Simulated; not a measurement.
AlGaN₂: H interstitial

Method: DFT PBE, scalar-relativistic, plane waves, PAW. Run with 420 eV cutoff, 2×2×2 k-mesh, Gaussian smearing of 0.01 eV, collinear spin in charge 0 alone.

Host crystal, relaxed:

```yaml
crystal:
  lattice:
    - [3.17222, 0.00000, 0.00000]
    - [-1.58611, 2.74722, 0.00000]
    - [0.00000, 0.00000, 5.14278]
  atoms:
    - { symbol: Al, position: [0.00000, 0.00000, 0.99930] }
    - { symbol: Ga, position: [0.66667, 0.33333, 0.49727] }
    - { symbol: N, position: [0.66667, 0.33333, 0.11166] }
    - { symbol: N, position: [0.00000, 0.00000, 0.62817] }
```

Supercell of 16 atoms, rows in host cell vectors: 0 0 1; 2 0 0; 0 2 0. Atoms relax at the host's cell, keeping the symmetry that the supercell leaves at the site. The cell is small, so energies carry finite-size errors of tenths of an eV. The host's Kohn–Sham gap is 2.69 eV.

Defect: H interstitial, charge -1.

Command:

```bash
dft run input.yaml --threads 4 --pin off --max-ram 8192MiB --backend cpu --events-out ev --progress --plain --runs-dir out
```

The input:

```yaml
crystal:
  lattice:
    - [0.0, 0.0, 5.1427755772]
    - [6.3444416077, -1.0e-10, 0.0]
    - [-3.1722208038, 5.4944476052, 0.0]
  atoms:
    - { symbol: Al, position: [0.9981795396, 0.5007584483, 0.4994707299] }
    - { symbol: Al, position: [0.9903288481, 0.4993871235, -0.0012257529] }
    - { symbol: Al, position: [0.9981795396, -0.0012877184, 0.4994707299] }
    - { symbol: Al, position: [0.9981813491, -0.0012834014, -0.0025668029] }
    - { symbol: Ga, position: [0.4946232685, 0.3310540058, 0.1671002885] }
    - { symbol: Ga, position: [0.4946057638, 0.3310587336, 0.6621174672] }
    - { symbol: Ga, position: [0.4946232685, 0.8360462827, 0.1671002885] }
    - { symbol: Ga, position: [0.4968397312, 0.8327161344, 0.6654322688] }
    - { symbol: "N", position: [0.1043295785, 0.3341209107, 0.1640657473] }
    - { symbol: "N", position: [0.1043394529, 0.3341158057, 0.6682316114] }
    - { symbol: "N", position: [0.1043295785, 0.8299448366, 0.1640657473] }
    - { symbol: "N", position: [0.11338903, 0.8327295013, 0.6654590026] }
    - { symbol: "N", position: [0.6300845761, 0.5037434628, 0.5009497619] }
    - { symbol: "N", position: [0.6200846203, 0.4993916308, -0.0012167384] }
    - { symbol: "N", position: [0.6300845761, -0.0027937009, 0.5009497619] }
    - { symbol: "N", position: [0.6300985833, -0.0027988706, -0.0055977412] }
    - { symbol: H, position: [0.3349654026, 0.1660134818, 0.3320269637] }
  host:
    lattice:
      - [3.1722208039, 0.0, 0.0]
      - [-1.5861104019, 2.7472238026, 0.0]
      - [0.0, 0.0, 5.1427755772]
    atoms:
      - { symbol: Al, position: [0.0, 0.0, 0.9992953879] }
      - { symbol: Ga, position: [0.6666666667, 0.3333333333, 0.4972710442] }
      - { symbol: "N", position: [0.6666666667, 0.3333333333, 0.1116634289] }
      - { symbol: "N", position: [0.0, 0.0, 0.628170149] }
total_charge: -1
basis:
  ecutwfc: 420
  xc_grid: 2
kpoints:
  mp_grid: { grid: [2, 2, 2], shift: [0.0, 0.0, 0.0] }
hamiltonian:
  xc: pbe
scf:
  occupations: { method: gaussian, width: 0.01 }
output:
  forces: true
  stress: false
  eigenvalues: true
  charged_corrections:
    defect_position: [0.29166667, 0.15625, 0.3125]
    epsilon: [[9.311, 0.0, 0.0], [0.0, 9.311, 0.0], [0.0, 0.0, 10.5141]]
  write_density: true
  write_potential: true
  elf: true
  volumetric_format: npy
relax:
  adjacent_minimum: "off"
  f_tol: 0.025
  max_steps: 45
```

From the output:

```
Warning: RAYON_NUM_THREADS=4 ignored (pool sized by the plan → 4); use --threads N
Crystal: 17 atoms, lattice volume = 179.273 Å³
Basis set: ecut = 420 eV, 3533 PW (Γ), exchange–correlation on 72×90×90 points (8 copies of the dense FFT grid, shifted against one another)
Bands: 70, of which v1, the nominal top of the filled ones, is band 53 counted from 1 (52 counted from 0)
Symmetry: 2 space group operations
Space group: Cm (ITA 8), of the structure as read, at distance tolerance 5.6e-5 Å
k-points: 6 of 8
relax step   1: F+E_penalty+E_count = -20371.17174134 eV  Δ(F+E_penalty+E_count) = +0.000e0 eV  max|allowed force component| = 1.450e0 eV/Å  Δτ_max = 0.0000 Å
relax step   2: F+E_penalty+E_count = -20371.58530459 eV  Δ(F+E_penalty+E_count) = -4.136e-1 eV  max|allowed force component| = 4.574e-1 eV/Å  Δτ_max = 0.1962 Å
relax step   3: F+E_penalty+E_count = -20371.61819137 eV  Δ(F+E_penalty+E_count) = -3.289e-2 eV  max|allowed force component| = 1.784e-1 eV/Å  Δτ_max = 0.0873 Å
relax step   4: F+E_penalty+E_count = -20371.62616185 eV  Δ(F+E_penalty+E_count) = -7.970e-3 eV  max|allowed force component| = 8.666e-2 eV/Å  Δτ_max = 0.0263 Å
relax step   5: F+E_penalty+E_count = -20371.62716148 eV  Δ(F+E_penalty+E_count) = -9.996e-4 eV  max|allowed force component| = 5.113e-3 eV/Å  Δτ_max = 0.0045 Å
relax step   6: F+E_penalty+E_count = -20371.62716165 eV  Δ(F+E_penalty+E_count) = -1.704e-7 eV  max|allowed force component| = 4.981e-3 eV/Å  Δτ_max = 0.0000 Å
SCF converged after 3 iterations
Free energy (F): -20371.627162 eV
E sigma→0 (E₀):  -20371.627162 eV
Fermi energy:    10.675668 eV
```

The relaxation gained 0.46 eV in 6 steps. Time: 5.1 s on 4 threads of Intel(R) Xeon(R) 6975P-C (Granite Rapids), on a shared host, peak memory 0.71 GiB.